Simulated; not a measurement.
YMg at several levels of theory

One geometry, relaxed with PBE, and single points on it; plane waves with PAW potentials, scalar-relativistic unless the row names spin-orbit coupling. No spin polarisation. Meshes are on the primitive cell of 2 atoms. Gaps are the least over mesh and band path; pressure is positive in compression. Smearing is Gaussian, 0.10 eV.

```cif
data_structure
_symmetry_space_group_name_H-M 'Pm-3m'
_symmetry_Int_Tables_number 221
_cell_length_a 3.8031
_cell_length_b 3.8031
_cell_length_c 3.8031
_cell_angle_alpha 90.000
_cell_angle_beta 90.000
_cell_angle_gamma 90.000
_cell_volume 55.01
loop_
_atom_site_label
_atom_site_type_symbol
_atom_site_symmetry_multiplicity
_atom_site_Wyckoff_symbol
_atom_site_fract_x
_atom_site_fract_y
_atom_site_fract_z
_atom_site_occupancy
Y1 Y 1 b 0.50000 0.50000 0.50000 1
Mg1 Mg 1 a 0.00000 0.00000 0.00000 1
```

```json
{"level": "PBE", "cutoff (eV)": "420", "k mesh": "12×12×12", "gap (eV)": "0", "pressure (GPa)": "0.0", "rough cost with bands (core-min)": "0.3"}
```

Problem. What do r2SCAN, PBE with spin-orbit coupling, PBEsol give on the same cell?

Solution.
```json
{"level": "r2SCAN", "cutoff (eV)": "500", "k mesh": "12×12×12", "gap (eV)": "0", "pressure (GPa)": "0.4", "rough cost with bands (core-min)": "0.5"}
{"level": "PBE with spin-orbit coupling", "cutoff (eV)": "420", "k mesh": "12×12×12", "gap (eV)": "0", "pressure (GPa)": "0.0", "rough cost with bands (core-min)": "0.7"}
{"level": "PBEsol", "cutoff (eV)": "420", "k mesh": "12×12×12", "gap (eV)": "0", "pressure (GPa)": "-1.4", "rough cost with bands (core-min)": "0.3"}
```

Hardware used for the timed runs behind this: one thread of Arm Neoverse V1. The hosts were shared with other jobs. The program was a development build.
